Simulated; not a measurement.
Level of theory: DFT PBE, scalar-relativistic, plane waves, PAW. All cells share a 420 eV cutoff and Γ-centred k meshes spaced at most about 0.3 Å⁻¹ (about 0.25 or finer for metals, 2π included). Spin is collinear.

Each guess is relaxed in cell and atoms at zero pressure, on a coarse mesh first where it starts far from rest and then on a converged one. The steps can't lower the symmetry of the start, but it can rise. Energies are static (0 K, no zero-point motion).

Two unrelaxed guesses for GdNbO4:

A. (collinear spin from parallel moments)

Space group Cmmm (No. 65). a = 4.923 Å, b = 8.287 Å, c = 3.892 Å, α = 90.00°, β = 90.00°, γ = 90.00°
| atom | site | symmetry | x | y | z |
| --- | --- | --- | --- | --- | --- |
| Gd | 2b | mmm | 0.5000 | 0.0000 | 0.0000 |
| Nb | 2d | mmm | 0.0000 | 0.0000 | 0.5000 |
| O | 4i | m2m | 0.5000 | 0.3336 | 0.0000 |
| O | 4f | ..2/m | 0.2500 | 0.2500 | 0.5000 |

B. (collinear spin from parallel moments)

Space group P6mm (No. 183). a = 4.408 Å, b = 4.408 Å, c = 5.670 Å, α = 90.00°, β = 90.00°, γ = 120.00°
| atom | site | symmetry | x | y | z |
| --- | --- | --- | --- | --- | --- |
| Gd | 1a | 6mm | 0.0000 | 0.0000 | 0.4945 |
| Nb | 1a | 6mm | 0.0000 | 0.0000 | 0.9451 |
| O | 3c | 2mm | 0.5000 | 0.0000 | 0.3854 |
| O | 1a | 6mm | 0.0000 | 0.0000 | 0.2003 |

Problem. Which guess leads to the lower structure, and by how much?

Solution. A ends lower, by 1.08 eV/atom. A: Cmmm at 13.2 Å³/atom → Cmmm at 11.7 Å³/atom; B: P6mm at 15.9 Å³/atom → P6mm at 21.1 Å³/atom. Counting O atoms around Gd and Nb (those within 1.25 times the shortest such distance or 1.15 times the sum of covalent radii, 1.27 where that leaves under three; a plus sign parts nearer from farther groups), the end of A has Gd 2+8, Nb 8 and the end of B has Gd 1, Nb 1+6. End of A. Conventional cell: a = 5.706 Å, b = 6.130 Å, c = 4.025 Å. Gd has 2 O at 2.07 Å, 12 O at 2.90–3.02 Å and 8 Nb at 3.49–3.67 Å; Nb has 4 O at 2.09 Å, 4 O at 2.24 Å and 8 Gd at 3.49–3.67 Å; O on a site of symmetry m2m has 1 O at 1.99 Å, 1 Gd at 2.07 Å, 2 Nb at 2.24 Å and 4 O at 2.52 Å; 1 more site not described. End of B. Conventional cell: a = 4.141 Å, c = 8.532 Å. Gd is surrounded by 1 O at 2.08 Å and 1 Nb at 3.92 Å; Nb has 1 O at 1.84 Å, 6 O at 2.10 Å, 6 O at 3.60 Å and 1 Gd at 3.92 Å; around O on a site of symmetry 2mm lie 4 O at 2.07 Å and 2 Nb at 2.10 Å; 1 more site not described.

Ends held by symmetry can be saddle points. Neither end is the lowest form computed: that has space group C2/c (No. 15), is reached from a Materials Project cell and lies 0.93 eV/atom below the better end. No dispersion correction is applied, so the spacing and binding between layers, chains or molecules are poorly described (P6mm), and this can change margins and order among such cells. The 4f shell of Gd is treated without a Hubbard U, which places its levels poorly. Another magnetic order may lie lower. Some candidate types were left out of the draw beforehand, so a known form may be missing.
